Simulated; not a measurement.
SrCd2P2 (P-3m1) from a database structure, relaxed with r2SCAN in a PAW code. The symmetry is P-3m1 (No. 164, trigonal); conventional cell a = 4.356 Å, c = 7.300 Å, 23.99 Å³ an atom. Around Sr lie 6 P at 3.13 Å; around Cd lie 4 P at 2.64–2.78 Å; around P lie 4 Cd at 2.64–2.78 Å and 3 Sr at 3.13 Å.

The axes x, y and z are those of this cell:
```
Sr Cd P
1.0
     4.35626    0.00000    0.00000
    -2.17813    3.77264    0.00000
     0.00000    0.00000    7.30000
Sr Cd P
1 2 2
Direct
  0.00000 0.00000 0.00000
  0.33333 0.66667 0.63484
  0.66667 0.33333 0.36516
  0.66667 0.33333 0.74559
  0.33333 0.66667 0.25441
```

Unstrained: PBE gives a direct gap of 0.756 eV at Γ. The r2SCAN gap is direct at Γ: 1.222 eV. HSE06 gives a direct gap of 1.484 eV at Γ. Meshes: PBE 12×12×4, r2SCAN 12×12×4, HSE06 6×6×2. Strains are changes of length per length. After each strain the atoms were relaxed again with r2SCAN in this cell and within any symmetry left, so distortions that break it or need a larger cell weren't tested; points keep the names that they have in the unstrained zone. No spin polarisation and no zero-point or thermal motion.

(1) Estimate what biaxial -4.32 % in x and y, z held does to the gap.

(2) Estimate what isotropic -1.71 % on every length does to the gap.

(3) Apply uniaxial +5.44 % along z, other directions held. How far does the gap move, against the unstrained cell?

(4) Order the strained cells by their HSE06 gap, smallest first.
A. uniaxial +5.44 % along z, other directions held
B. biaxial -4.32 % in x and y, z held
C. isotropic -1.71 % on every length

Results:

(1) PBE: the gap goes from 0.756 to 0.871 eV (+0.115 eV); with r2SCAN the top three valence levels at Γ, grouped 2+1 from the top over 92 meV, become 2+1 over 396 meV. r2SCAN: the gap goes from 1.222 to 1.321 eV (+0.099 eV). HSE06: the gap goes from 1.484 to 1.615 eV (+0.131 eV). The r2SCAN energy rises by 48.7 meV an atom.

(2) PBE: the gap goes from 0.756 to 0.926 eV (+0.170 eV); with r2SCAN the top three valence levels at Γ, grouped 2+1 from the top over 92 meV, become 2+1 over 137 meV. r2SCAN: the gap goes from 1.222 to 1.402 eV (+0.180 eV). HSE06: the gap goes from 1.484 to 1.681 eV (+0.197 eV). The r2SCAN energy rises by 12.4 meV an atom.

(3) PBE: the gap goes from 0.756 to 0.494 eV (-0.262 eV); with r2SCAN the top three valence levels at Γ, grouped 2+1 from the top over 92 meV, become 2+1 over 303 meV. r2SCAN: the gap goes from 1.222 to 0.941 eV (-0.281 eV). HSE06: the gap goes from 1.484 to 1.181 eV (-0.303 eV). The r2SCAN energy rises by 19.8 meV an atom.

(4) A (1.18 eV), B (1.62 eV), C (1.68 eV).

Spin-orbit coupling is left out.

The meshes of the hybrids are coarse, so their gaps aren't converged to the digits shown.

The splittings at Γ are without spin-orbit coupling, which regroups them where it is of like size.

Wall times with 5 atoms in the input: PBE single point (4 runs), 5.2 to 6.9 s each; r2SCAN single point (4 runs), 12 to 13 s each; HSE06 single point (4 runs), 57 to 65 s each. They ran on 4 threads of Arm Neoverse V1. Launch command: `dft run input.yaml --threads 4 --pin off --max-ram 4608MiB --backend cpu --events-out ev --progress --plain --runs-dir out`. Each time covers all that its run computed. The hosts were shared, and the program was a development build.
